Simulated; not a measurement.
Runs of the program on PdPt. The structure is trigonal, space group R-3m (No. 166). The conventional cell has a = 2.767 Å, b = 2.767 Å, c = 13.681 Å, α = 90.00°, β = 90.00°, γ = 120.00°. Around Pt (site symmetry -3m) lie 6 Pt at 2.77 Å and 6 Pd at 2.78 Å. Pd (site symmetry -3m) has 6 Pd at 2.77 Å and 6 Pt at 2.78 Å as nearest neighbours. The cell comes from a database or a generator and needn't be the stable form of this composition.

```csv
task,level,cell,k mesh,cutoff (eV),smearing,points for each segment of the path,gap on the mesh (eV),pressure (GPa),relaxed volume (Å³/atom)
relaxation of cell and atoms,PBEsol,relaxed,11 × 11 × 11,420,fermi-dirac 0.05 eV,-,none,0.0,(a)
relaxation of cell and atoms,PBEsol+D3(BJ),relaxed,11 × 11 × 11,420,fermi-dirac 0.05 eV,-,none,0.0,14.30
band structure,r2SCAN,as given,8 × 8 × 8,500,fermi-dirac 0.05 eV,14,none,-0.4,-
single point,PBE,as given,11 × 11 × 11,420,gaussian 0.011 eV,-,none,4.2,-
relaxation of cell and atoms,PBE,relaxed,11 × 11 × 11,420,fermi-dirac 0.05 eV,-,none,0.0,(b)
```

Alike in all rows: potentials or basis built-in PAW; no spin polarisation.

**Question.** Fill in the values left out.

**Answer.** (a) 14.74; (b) 15.42.

Caveats: the plane-wave basis is chosen anew once the cell has moved, so the energies of steps on either side of that aren't comparable (some runs); the PAW data sets come from PBE, with cores solved anew for the run's functional, which leaves a small shift of forces and pressure (some runs); pairwise dispersion overbinds metals, which lowers pressure and volume (some runs); spin-orbit coupling is left out, which moves the levels of the heavy elements (some runs).

A k mesh can miss the band edges, and the runs leave out spin-orbit coupling on Pd, Pt.

A gap of «none» marks a metal or a gap under the smearing width.

Wall-clock times with 2 atoms in the input: PBE single point, 2.5 s; r2SCAN band structure, 6 s; PBEsol cell relaxation, 17 s; PBEsol+D3(BJ) cell relaxation, 19 s; PBE cell relaxation, 20 s. They ran on 2 threads of Arm Neoverse V1. Launch command: `dft run input.yaml --threads 2 --pin off --max-ram 5632MiB --backend cpu --events-out ev --progress --plain --runs-dir out`. Each time covers all that its run computed. The hosts were shared, and the program was a development build.
